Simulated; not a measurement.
## AgAu under changes of volume

One of the cells (17.522 Å³/atom); the others are scaled copies at fixed shape and fractional positions:

```xyz
2
Lattice="2.9352 0.0000 0.0000 -1.4676 2.5419 0.0000 0.0000 0.0000 4.6969" Properties=species:S:1:pos:R:3 pbc="T T T"
Au    1.4676    0.8473    0.0000
Ag    0.0000    0.0000    2.3485
```

The cell comes from a database or a generator and needn't be the stable form of this composition.

| Item | Value |
| --- | --- |
| Program | unnamed code |
| Functional | PBEsol |
| Potentials or basis | built-in PAW |
| Cutoff | 420 eV (not typed: the program's choice for these potentials) |
| k mesh | 10 × 10 × 6 |
| Occupations | fermi-dirac, width 0.05 eV |
| Spin | no spin polarisation |

| volume (Å³/atom) | energy over the lowest point (meV/atom) | pressure (GPa) |
| --- | --- | --- |
| 16.470 | 4.10 | 3.6 |
| 16.821 | 0.00 | 0.3 |
| 17.171 | 2.42 | -2.4 |
| 17.522 | 10.47 | -4.9 |
| 17.872 | ? | ? |
| 18.223 | 40.71 | -8.8 |
| 18.573 | 61.75 | -10.4 |

Task: What does the run at 17.872 Å³/atom give?

Result: Energy over the lowest point 23.43 meV/atom; pressure -7.0 GPa.

Worked out: A Birch-Murnaghan fit of order 3 (a polynomial in V^(-2/3)) to the other rows has its minimum at 16.86 Å³/atom with B0 = V·E''(V) = 140 GPa and B' = 5.4 at fixed shape and positions, which overstates the stiffness. It gives 23.42 meV/atom at 17.872 Å³/atom, against the run's 23.43, and -dE/dV = -7.0 GPa, against -7.0.

Energies are extrapolated to zero smearing.

Caveats: the PAW data sets come from PBE, with cores solved anew for the run's functional, which leaves a small shift of forces and pressure.

Time and hardware: 7 timed runs behind this (PBEsol single point; inputs of 2 atoms) took 2.1 to 2.9 s of wall time each (median 2.2 s), on one thread of Intel Xeon at 2.3 GHz. Launch command: `dft run input.yaml --threads 1 --pin off --max-ram 3584MiB --backend cpu --events-out ev --progress --plain --runs-dir out`. The hosts were shared, and the program was a development build.
